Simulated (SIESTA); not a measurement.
HgSe:

```xyz
2
Lattice="0.0000 3.0390 3.0390 3.0390 0.0000 3.0390 3.0390 3.0390 0.0000" Properties=species:S:1:pos:R:3 pbc="T T T"
Hg    0.0000    0.0000    0.0000
Se    4.5585    4.5585    4.5585
```

* Program: SIESTA 5.4.2
* Task: relaxation of cell and atoms
* Functional: PW86PBE
* Potentials or basis: PseudoDojo 0.4 standard (PBE files)
* Basis: DZP (energy shift 0.002 Ry)
* Grid cutoff: 800 Ry
* Energy shift: 0.002 Ry
* k mesh: 8 × 8 × 8
* Occupations: fermi-dirac, width 0.05 eV
* Spin: no spin polarisation

At the start: pressure 8.9 GPa; volume 28.07 Å³/atom.

Task: Where does the relaxation end?

Result: Over 6 steps the energy falls by 112.6 meV/atom and the volume is 32.72 Å³/atom (+16.6 %); space group F-43m (No. 216, to 0.05 Å).

The path:
```tsv
step	energy change (eV)	largest force (eV/Å)	pressure (GPa)	volume (Å³)
1	0.0000	0.0001	8.86	56.13
2	-0.0938	0.0000	6.42	58.10
3	-0.1882	0.0000	3.09	61.34
4	-0.2249	0.0001	0.26	64.99
5	-0.2055	0.0002	-1.83	68.77
6	-0.2252	0.0001	-0.01	65.43
```

Final structure:
```
Hg Se
1.0
    -0.00009    3.19824    3.19824
     3.19824   -0.00009    3.19824
     3.19824    3.19824   -0.00009
Hg Se
1 1
Cartesian
  0.0000 0.0000 0.0000
  4.7973 4.7973 4.7973
```

Caveat: semicore shells carry a single zeta, which can move pressures by several GPa and volumes by a few percent; the volume moved by over 15 %; the potentials were made for another functional, which shifts forces and pressure; the volume moved by +17 % from the deposited cell, more than functionals usually miss; the basis of atomic orbitals isn't converged, which shifts pressures, moduli and gaps.

The PW86PBE cell relaxation behind this (2 atoms in its input) took 1.7 min of wall time on one thread of Arm Neoverse V1. Command: `siesta HgSe.fdf > HgSe.out 2>&1`. The host was shared with other jobs, which can slow a run.
